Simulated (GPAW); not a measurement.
Crystal: SbAs.

```
Sb As
1.0
     2.03271    1.17359    3.71659
    -2.03271    1.17359    3.71659
     0.00000   -2.34718    3.71659
Sb As
1 1
Direct
  0.77090 0.77090 0.77090
  0.22910 0.22910 0.22910
```

The cell is a database's computed one.

- Program: GPAW 26.7.0
- Task: relaxation of cell and atoms
- Functional: BLYP
- Dispersion: D4
- Potentials or basis: PAW data sets generated in the run's folder for this functional
- Cutoff: 600 eV
- Basis: pw
- k mesh: 8 × 8 × 8
- Occupations: fermi-dirac, width 0.05 eV
- Spin: no spin polarisation

At the start: pressure -0.1 GPa; volume 26.60 Å³/atom.

Question: How do energy, volume and symmetry change on relaxing?

Answer: Over 10 steps the energy falls by 3.7 meV/atom and the volume is 26.03 Å³/atom (-2.1 %); space group R3m (No. 160, to 0.05 Å).

The path:
| step | energy change (eV) | largest force (eV/Å) | pressure (GPa) | volume (Å³) |
| --- | --- | --- | --- | --- |
| 1 | 0.0000 | 0.1632 | -0.09 | 53.20 |
| 2 | -0.0009 | 0.1350 | -0.16 | 53.18 |
| 3 | -0.0041 | 0.0356 | -0.50 | 52.94 |
| 4 | -0.0047 | 0.0601 | -0.46 | 52.78 |
| 5 | -0.0061 | 0.0810 | -0.15 | 52.23 |
| 6 | -0.0065 | 0.0559 | 0.08 | 51.99 |
| 7 | -0.0068 | 0.0162 | 0.23 | 51.90 |
| 8 | -0.0070 | 0.0061 | 0.24 | 51.93 |
| 9 | -0.0072 | 0.0192 | 0.17 | 52.00 |
| 10 | -0.0073 | 0.0134 | 0.06 | 52.07 |

Final structure:
```xyz
2
Lattice="2.0412 1.1785 3.6078 -2.0412 1.1785 3.6078 0.0000 -2.3569 3.6078" Properties=species:S:1:pos:R:3 pbc="T T T"
Sb    0.0000    0.0000    8.3185
As    0.0000    0.0000    2.5048
```

Caveat: the real-space grid changes only in steps as the cell moves; pairwise dispersion overbinds metals, which lowers pressure and volume.

The BLYP+D4 cell relaxation behind this (2 atoms in its input) took 5.7 min (wall time) on one thread of Arm Neoverse V1. The host was shared with other jobs, which can slow a run.
